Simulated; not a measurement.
# How GaIr stores the work of compression

Computed with DFT r2SCAN, scalar-relativistic, plane waves, PAW. Settings: 500 eV cutoff, 14×14×14 k-mesh, Gaussian smearing of 0.10 eV, no spin polarisation.

The relaxed crystal:

```
CELL_PARAMETERS angstrom
3.02614 0.00000 0.00000
0.00000 3.02614 0.00000
0.00000 0.00000 3.02614
ATOMIC_POSITIONS crystal
Ga 0.00000 0.00000 0.00000
Ir 0.50000 0.50000 0.50000
```

Cell and atoms were relaxed at each target pressure within the start's symmetry (Pm-3m), at zero temperature; other phases can be more stable under pressure. H = E + PV with P the target; E is the free energy at the smearing used, whose derivative the pressure is, per atom and counted from zero pressure.

Spin–orbit coupling is left out, which can shift energies with elements as heavy as these.

```tsv
P (GPa)	V (Å³/atom)	E − E0 (meV)	H − H0 (meV)
0	13.856	0.0	0.0
3	13.692	1.5	257.9
8	13.441	10.1	681.2
15	13.129	32.3	1261.5
30	12.576	109.0	2463.8
60	11.754	335.2	4737.0
```

**Question.** Thermodynamics gives dH/dP = V along a relaxed path. Integrate V over P by the trapezoid rule and compare with the computed enthalpies.

**Answer.** With 1 eV/Å³ = 160.22 GPa, each step adds the mean volume times ΔP / 160.22:
```csv
P (GPa),∫V dP (meV),H − H0 (meV),difference (meV)
3,257.9,257.9,0.0
8,681.3,681.2,0.1
15,1261.7,1261.5,0.2
30,2465.0,2463.8,1.2
60,4742.8,4737.0,5.8
```

V(P) curves upward, so the trapezoid rule runs high; integrating a smooth curve through the same points (P as a polynomial of degree 4 in ln V) puts that excess at about 5.8 meV at 60 GPa, against the 5.8 meV found.

**Question.** At 60 GPa, how much of the enthalpy change is stored energy and how much is the PV term?

**Answer.** E rises by 335 meV/atom and PV is 60 × 11.754 / 160.22 = 4402 meV/atom, so PV makes 93 % of ΔH. So between rival structures at high pressure a small difference in volume can outweigh the difference in energy: 1 % of this volume is worth 44.0 meV/atom at this pressure.

**Question.** What bulk modulus do the lowest pressures give?

**Answer.** From the pressures that the runs reached, -3.01 GPa (14.035 Å³) and 3.01 GPa (13.692 Å³), B = −ΔP/Δln V = 6.02 / 0.0247 = 243 GPa, a mean over that range.

Timing: 7 of the runs behind this (inputs of 2 atoms) needed 15 to 44 s of wall time each (median 18 s), on one thread of Arm Neoverse V2 or Intel Xeon 6975P-C (Granite Rapids). Among them: r2SCAN cell relaxation, 44 s. Launch command: `dft run input.yaml --threads 1 --pin off --max-ram 2560MiB --backend cpu --events-out ev --progress --plain --runs-dir out`. The hosts were shared, so the times are rough. The program was a development build.
